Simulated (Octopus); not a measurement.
# V (Im-3m) in Octopus: notebook, part 2 of 2

Octopus 16.4. Earlier steps stand in the parts before.

### 5 Equation of state, PBE, collinear spin, ferromagnetic start, 13.34 Å³/atom (volume scaled by 0.96)

File inp:

```
CalculationMode = gs
UnitsOutput = eV_Angstrom
PeriodicDimensions = 3
ExperimentalFeatures = yes
PseudopotentialSet = pseudodojo_pbe
%LatticeParameters
 1*angstrom | 1*angstrom | 1*angstrom
%
%LatticeVectors
 -1.4938833019 | 1.4938833019 | 1.4938833019
 1.4938833019 | -1.4938833019 | 1.4938833019
 1.4938833019 | 1.4938833019 | -1.4938833019
%
%ReducedCoordinates
 "V" | 0 | 0 | 0
%
%Spacing
 0.12321342*angstrom | 0.12321342*angstrom | 0.12321342*angstrom
%
DerivativesOrder = 8
%KPointsGrid
 12 | 12 | 12
%
KPointsUseSymmetries = yes
XCFunctional = gga_x_pbe + gga_c_pbe
SpinComponents = polarized
KPointsUseTimeReversal = no
GuessMagnetDensity = user_defined
%AtomsMagnetDirection
 2.0
%
SmearingFunction = fermi_dirac
Smearing = 0.05*eV
ExtraStates = 9
Eigensolver = chebyshev_filter
ConvRelDens = 3e-7
MaximumIter = 120
```

Started as:

```console
$ OMP_NUM_THREADS=1 octopus > out.log
```

Wall time 4.7 min (1 thread of AMD EPYC 9R45 (Zen 5), shared host); peak memory 1.6 GiB.

The run converged. Its results:

| Quantity | Value |
| --- | --- |
| Free energy | -2008.4521 eV |
| Band gap on the k mesh | none (metal or under the smearing width) |
| Net moment | 0.00 μB per cell |

### 6 Equation of state, PBE, collinear spin, ferromagnetic start, 14.45 Å³/atom (volume scaled by 1.04)

Edit inp of step 5 so:

```diff
@@ -9,5 +9,5 @@
 %LatticeVectors
- -1.4938833019 | 1.4938833019 | 1.4938833019
- 1.4938833019 | -1.4938833019 | 1.4938833019
- 1.4938833019 | 1.4938833019 | -1.4938833019
+ -1.5342779432 | 1.5342779432 | 1.5342779432
+ 1.5342779432 | -1.5342779432 | 1.5342779432
+ 1.5342779432 | 1.5342779432 | -1.5342779432
 %
@@ -17,3 +17,3 @@
 %Spacing
- 0.12321342*angstrom | 0.12321342*angstrom | 0.12321342*angstrom
+ 0.12654511*angstrom | 0.12654511*angstrom | 0.12654511*angstrom
 %
@@ -37 +37,6 @@
 MaximumIter = 120
+%Output
+ density | cube
+ elf | cube
+ potential | cube
+%
```

Potentials or basis: pseudodojo_pbe (PseudoDojo 0.5, PBE).

Started as:

```console
$ OMP_NUM_THREADS=1 octopus > out.log
```

Run time: 5.8 min. Hardware: 1 thread of AMD EPYC 9R45 (Zen 5), shared host; peak memory 1.6 GiB.

It converged, with:

```
Free energy            : -2008.4182 eV
Band gap on the k mesh : none (metal or under the smearing width)
Net moment             : 0.00 μB per cell
```

### 7 Equation of state, PBE, collinear spin, ferromagnetic start, 13.06 Å³/atom (volume scaled by 0.94)

Edit inp of step 6 so:

```diff
@@ -9,5 +9,5 @@
 %LatticeVectors
- -1.5342779432 | 1.5342779432 | 1.5342779432
- 1.5342779432 | -1.5342779432 | 1.5342779432
- 1.5342779432 | 1.5342779432 | -1.5342779432
+ -1.4834362237 | 1.4834362237 | 1.4834362237
+ 1.4834362237 | -1.4834362237 | 1.4834362237
+ 1.4834362237 | 1.4834362237 | -1.4834362237
 %
@@ -17,3 +17,3 @@
 %Spacing
- 0.12654511*angstrom | 0.12654511*angstrom | 0.12654511*angstrom
+ 0.12235176*angstrom | 0.12235176*angstrom | 0.12235176*angstrom
 %
```

Started as:

```console
$ OMP_NUM_THREADS=1 octopus > out.log
```

Wall time 4.8 min (1 thread of AMD EPYC 9R45 (Zen 5), shared host); peak memory 1.6 GiB.

Results (log left out):

```
Free energy            : -2008.4447 eV
Band gap on the k mesh : none (metal or under the smearing width)
Net moment             : 0.00 μB per cell
```

### 8 Equation of state, PBE, collinear spin, ferromagnetic start, 14.72 Å³/atom (volume scaled by 1.06)

Edit inp of step 7 so:

```diff
@@ -9,5 +9,5 @@
 %LatticeVectors
- -1.4834362237 | 1.4834362237 | 1.4834362237
- 1.4834362237 | -1.4834362237 | 1.4834362237
- 1.4834362237 | 1.4834362237 | -1.4834362237
+ -1.5440506776 | 1.5440506776 | 1.5440506776
+ 1.5440506776 | -1.5440506776 | 1.5440506776
+ 1.5440506776 | 1.5440506776 | -1.5440506776
 %
@@ -17,3 +17,3 @@
 %Spacing
- 0.12235176*angstrom | 0.12235176*angstrom | 0.12235176*angstrom
+ 0.12735115*angstrom | 0.12735115*angstrom | 0.12735115*angstrom
 %
@@ -37,6 +37 @@
 MaximumIter = 120
-%Output
- density | cube
- elf | cube
- potential | cube
-%
```

Started as:

```console
$ OMP_NUM_THREADS=1 octopus > out.log
```

Wall time 6.1 min (1 thread of AMD EPYC 9R45 (Zen 5), shared host); peak memory 1.6 GiB.

The run converged. Its results:

| Quantity | Value |
| --- | --- |
| Free energy | -2008.3961 eV |
| Band gap on the k mesh | none (metal or under the smearing width) |
| Net moment | 0.00 μB per cell |

### 9 Equation of state, PBE, collinear spin, ferromagnetic start

Potentials or basis: pseudodojo_pbe (PseudoDojo 0.5, PBE).

This step only gathers the single runs of the series.

Results:

```yaml
Equilibrium_volume: "13.49 Å³/atom (rough: see the caveat)"
Bulk_modulus: 178 GPa (rough)
```

Energy against volume, from the lowest point:
| volume (Å³/atom) | energy (meV/atom) |
| --- | --- |
| 13.058 | 7.40 |
| 13.336 | 0.00 |
| 13.613 | 0.08 |
| 13.891 | 6.32 |
| 14.169 | 17.26 |
| 14.447 | 33.94 |
| 14.725 | 55.96 |

Caveat: the fit is doubtful: noisy points or a state that changes with volume; the number of grid points is fixed, so the spacing changes with the cell, which shifts volumes and moduli.

### 10 Equation of state, PBEsol, collinear spin, ferromagnetic start, 13.89 Å³/atom

File inp:

```
CalculationMode = gs
UnitsOutput = eV_Angstrom
PeriodicDimensions = 3
ExperimentalFeatures = yes
PseudopotentialSet = pseudodojo_pbesol
%LatticeParameters
 1*angstrom | 1*angstrom | 1*angstrom
%
%LatticeVectors
 -1.51435 | 1.51435 | 1.51435
 1.51435 | -1.51435 | 1.51435
 1.51435 | 1.51435 | -1.51435
%
%ReducedCoordinates
 "V" | 0 | 0 | 0
%
%Spacing
 0.12490148*angstrom | 0.12490148*angstrom | 0.12490148*angstrom
%
DerivativesOrder = 8
%KPointsGrid
 12 | 12 | 12
%
KPointsUseSymmetries = yes
XCFunctional = gga_x_pbe_sol + gga_c_pbe_sol
SpinComponents = polarized
KPointsUseTimeReversal = no
GuessMagnetDensity = user_defined
%AtomsMagnetDirection
 2.0
%
SmearingFunction = fermi_dirac
Smearing = 0.05*eV
ExtraStates = 9
Eigensolver = chebyshev_filter
ConvRelDens = 3e-7
MaximumIter = 120
```

Potentials or basis: pseudodojo_pbesol (PseudoDojo 0.4, PBEsol).

Started as:

```console
$ OMP_NUM_THREADS=1 octopus > out.log
```

It took 6.7 min on 1 thread of AMD EPYC 9R45 (Zen 5), shared host; peak memory 1.6 GiB.

The run converged. Its results:

```
Free energy            : -2006.0782 eV
Band gap on the k mesh : none (metal or under the smearing width)
Net moment             : 0.00 μB per cell
```

### 11 Equation of state, PBEsol, collinear spin, ferromagnetic start, 13.61 Å³/atom (volume scaled by 0.98)

Edit inp of step 10 so:

```diff
@@ -9,5 +9,5 @@
 %LatticeVectors
- -1.51435 | 1.51435 | 1.51435
- 1.51435 | -1.51435 | 1.51435
- 1.51435 | 1.51435 | -1.51435
+ -1.5041862709 | 1.5041862709 | 1.5041862709
+ 1.5041862709 | -1.5041862709 | 1.5041862709
+ 1.5041862709 | 1.5041862709 | -1.5041862709
 %
@@ -17,3 +17,3 @@
 %Spacing
- 0.12490148*angstrom | 0.12490148*angstrom | 0.12490148*angstrom
+ 0.12406319*angstrom | 0.12406319*angstrom | 0.12406319*angstrom
 %
```

Started as:

```console
$ OMP_NUM_THREADS=1 octopus > out.log
```

It took 6.6 min on 1 thread of AMD EPYC 9R45 (Zen 5), shared host; peak memory 1.6 GiB.

Results (log left out):

| Quantity | Value |
| --- | --- |
| Free energy | -2006.0964 eV |
| Band gap on the k mesh | none (metal or under the smearing width) |
| Net moment | 0.00 μB per cell |

### 12 Equation of state, PBEsol, collinear spin, ferromagnetic start, 14.17 Å³/atom (volume scaled by 1.02)

Edit inp of step 11 so:

```diff
@@ -9,5 +9,5 @@
 %LatticeVectors
- -1.5041862709 | 1.5041862709 | 1.5041862709
- 1.5041862709 | -1.5041862709 | 1.5041862709
- 1.5041862709 | 1.5041862709 | -1.5041862709
+ -1.5243791002 | 1.5243791002 | 1.5243791002
+ 1.5243791002 | -1.5243791002 | 1.5243791002
+ 1.5243791002 | 1.5243791002 | -1.5243791002
 %
@@ -17,3 +17,3 @@
 %Spacing
- 0.12406319*angstrom | 0.12406319*angstrom | 0.12406319*angstrom
+ 0.12572867*angstrom | 0.12572867*angstrom | 0.12572867*angstrom
 %
```

Potentials or basis: pseudodojo_pbesol (PseudoDojo 0.4, PBEsol).

Started as:

```console
$ OMP_NUM_THREADS=1 octopus > out.log
```

Run time: 6.9 min. Hardware: 1 thread of AMD EPYC 9R45 (Zen 5), shared host; peak memory 1.6 GiB.

Results (log left out):

| Quantity | Value |
| --- | --- |
| Free energy | -2006.0553 eV |
| Band gap on the k mesh | none (metal or under the smearing width) |
| Net moment | 0.00 μB per cell |

### 13 Equation of state, PBEsol, collinear spin, ferromagnetic start, 13.34 Å³/atom (volume scaled by 0.96)

Edit inp of step 12 so:

```diff
@@ -9,5 +9,5 @@
 %LatticeVectors
- -1.5243791002 | 1.5243791002 | 1.5243791002
- 1.5243791002 | -1.5243791002 | 1.5243791002
- 1.5243791002 | 1.5243791002 | -1.5243791002
+ -1.4938833019 | 1.4938833019 | 1.4938833019
+ 1.4938833019 | -1.4938833019 | 1.4938833019
+ 1.4938833019 | 1.4938833019 | -1.4938833019
 %
@@ -17,3 +17,3 @@
 %Spacing
- 0.12572867*angstrom | 0.12572867*angstrom | 0.12572867*angstrom
+ 0.12321342*angstrom | 0.12321342*angstrom | 0.12321342*angstrom
 %
```

Started as:

```console
$ OMP_NUM_THREADS=1 octopus > out.log
```

Run time: 6.7 min. Hardware: 1 thread of AMD EPYC 9R45 (Zen 5), shared host; peak memory 1.6 GiB.

The run converged. Its results:

```yaml
Free_energy: -2006.1087 eV
Band_gap_on_the_k_mesh: none (metal or under the smearing width)
Net_moment: 0.00 μB per cell
```

### 14 Equation of state, PBEsol, collinear spin, ferromagnetic start, 14.45 Å³/atom (volume scaled by 1.04)

Edit inp of step 13 so:

```diff
@@ -9,5 +9,5 @@
 %LatticeVectors
- -1.4938833019 | 1.4938833019 | 1.4938833019
- 1.4938833019 | -1.4938833019 | 1.4938833019
- 1.4938833019 | 1.4938833019 | -1.4938833019
+ -1.5342779432 | 1.5342779432 | 1.5342779432
+ 1.5342779432 | -1.5342779432 | 1.5342779432
+ 1.5342779432 | 1.5342779432 | -1.5342779432
 %
@@ -17,3 +17,3 @@
 %Spacing
- 0.12321342*angstrom | 0.12321342*angstrom | 0.12321342*angstrom
+ 0.12654511*angstrom | 0.12654511*angstrom | 0.12654511*angstrom
 %
```

Started as:

```console
$ OMP_NUM_THREADS=1 octopus > out.log
```

It took 7 min on 1 thread of AMD EPYC 9R45 (Zen 5), shared host; peak memory 1.6 GiB.

Results (log left out):

| Quantity | Value |
| --- | --- |
| Free energy | -2006.0276 eV |
| Band gap on the k mesh | none (metal or under the smearing width) |
| Net moment | 0.00 μB per cell |

### 15 Equation of state, PBEsol, collinear spin, ferromagnetic start, 13.06 Å³/atom (volume scaled by 0.94)

Edit inp of step 14 so:

```diff
@@ -9,5 +9,5 @@
 %LatticeVectors
- -1.5342779432 | 1.5342779432 | 1.5342779432
- 1.5342779432 | -1.5342779432 | 1.5342779432
- 1.5342779432 | 1.5342779432 | -1.5342779432
+ -1.4834362237 | 1.4834362237 | 1.4834362237
+ 1.4834362237 | -1.4834362237 | 1.4834362237
+ 1.4834362237 | 1.4834362237 | -1.4834362237
 %
@@ -17,3 +17,3 @@
 %Spacing
- 0.12654511*angstrom | 0.12654511*angstrom | 0.12654511*angstrom
+ 0.12235176*angstrom | 0.12235176*angstrom | 0.12235176*angstrom
 %
```

Potentials or basis: pseudodojo_pbesol (PseudoDojo 0.4, PBEsol).

Started as:

```console
$ OMP_NUM_THREADS=1 octopus > out.log
```

Run time: 7.5 min. Hardware: 1 thread of AMD EPYC 9R45 (Zen 5), shared host; peak memory 1.6 GiB.

The run converged. Its results:

* Free energy: -2006.1142 eV
* Band gap on the k mesh: none (metal or under the smearing width)
* Net moment: 0.00 μB per cell

### 16 Equation of state, PBEsol, collinear spin, ferromagnetic start, 14.72 Å³/atom (volume scaled by 1.06)

Edit inp of step 15 so:

```diff
@@ -9,5 +9,5 @@
 %LatticeVectors
- -1.4834362237 | 1.4834362237 | 1.4834362237
- 1.4834362237 | -1.4834362237 | 1.4834362237
- 1.4834362237 | 1.4834362237 | -1.4834362237
+ -1.5440506776 | 1.5440506776 | 1.5440506776
+ 1.5440506776 | -1.5440506776 | 1.5440506776
+ 1.5440506776 | 1.5440506776 | -1.5440506776
 %
@@ -17,3 +17,3 @@
 %Spacing
- 0.12235176*angstrom | 0.12235176*angstrom | 0.12235176*angstrom
+ 0.12735115*angstrom | 0.12735115*angstrom | 0.12735115*angstrom
 %
@@ -37 +37,6 @@
 MaximumIter = 120
+%Output
+ density | cube
+ elf | cube
+ potential | cube
+%
```

Started as:

```console
$ OMP_NUM_THREADS=1 octopus > out.log
```

Run time: 8 min. Hardware: 1 thread of AMD EPYC 9R45 (Zen 5), shared host; peak memory 1.6 GiB.

The run converged. Its results:

```yaml
Free_energy: -2005.9956 eV
Band_gap_on_the_k_mesh: none (metal or under the smearing width)
Net_moment: 0.00 μB per cell
```

### 17 Equation of state, PBEsol, collinear spin, ferromagnetic start

Potentials or basis: pseudodojo_pbesol (PseudoDojo 0.4, PBEsol).

This step only gathers the single runs of the series.

Results:

- Equilibrium volume: 12.98 Å³/atom (rough: see the caveat)
- Bulk modulus: 204 GPa (rough)

Energy against volume, from the lowest point:
| volume (Å³/atom) | energy (meV/atom) |
| --- | --- |
| 13.058 | 0.00 |
| 13.336 | 5.46 |
| 13.613 | 17.82 |
| 13.891 | 35.95 |
| 14.169 | 58.88 |
| 14.447 | 86.56 |
| 14.725 | 118.55 |

Caveat: the minimum lies near or beyond the end of the volumes run; the number of grid points is fixed, so the spacing changes with the cell, which shifts volumes and moduli.
